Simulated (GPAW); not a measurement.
## ZrIr3 in GPAW: convergence with convergence criteria

Input of the first run (convergence criteria density=0.001 energy=0.01 eigenstates=0.0001); the others differ in this setting and in those tied to it:

Contents of run.py:

```python
from ase.dft.bandgap import bandgap
from ase.io import read, write
from ase.units import GPa
from gpaw import GPAW, PW

atoms = read('POSCAR')

calc = GPAW(mode=PW(600),
            xc='PBE',
            kpts={'size': (5, 5, 5), 'gamma': True},
            occupations={'name': 'fermi-dirac', 'width': 0.05},
            nbands=50,
            convergence={'density': 0.001, 'energy': 0.01, 'eigenstates': 0.0001},
            maxiter=100,
            txt='gpaw.txt')
atoms.calc = calc
energy = atoms.get_potential_energy()
forces = atoms.get_forces()
stress = atoms.get_stress()
calc.write('gs.gpw')
write('result.traj', atoms)
print(f'Energy: {energy:.6f} eV')
print('Forces (eV/A):')
print(forces.round(4))
print('Stress (GPa):', (stress / GPa).round(3))
print('Fermi level:', round(calc.get_fermi_level(), 4), 'eV')
print(f'Gap: {bandgap(calc)[0]:.4f} eV, direct: {bandgap(calc, direct=True)[0]:.4f} eV')
```

POSCAR

```
ZrIr3
1.0
    3.9400000000      0.0000000000      0.0000000000
    0.0000000000      3.9400000000      0.0000000000
    0.0000000000      0.0000000000      3.9400000000
Ir Zr
3 1
Direct
    0.5000000000      0.5000000000      0.0000000000
    0.5000000000      0.0000000000      0.5000000000
    0.0000000000      0.5000000000      0.5000000000
    0.0000000000      0.0000000000      0.0000000000
```

Potentials or basis: GPAW PAW data sets (gpaw-data 1.2.1), pw.

Command:

```sh
$ OMP_NUM_THREADS=1 python run.py
```

Hardware: 1 thread of Arm Neoverse V2, with other jobs on the host.

```csv
convergence criteria,"energy less the tightest run, at zero smearing (meV/atom)",pressure (GPa),SCF cycles,CPU time (s),peak memory (GiB)
density=0.001 energy=0.01 eigenstates=0.0001,0.00,6.53,8,17,0.19
default,0.00,6.60,11,22,0.19
density=1e-05 energy=1e-05,0.00,6.60,11,22,0.19
density=1e-05 forces=0.0001,0.00,6.60,12,23,0.19
density=1e-06 energy=1e-06 eigenstates=1e-10,0.00,6.60,13,27,0.19
```

Against the tightest run, the energy stays within 1 meV/atom from density=0.001 energy=0.01 eigenstates=0.0001 on; the pressure stays within 0.1 GPa from density=0.001 energy=0.01 eigenstates=0.0001 on. The tightest run that finished is the yardstick and may itself not be fully converged.

Spin-orbit coupling is left out, which matters for the levels of Ir.
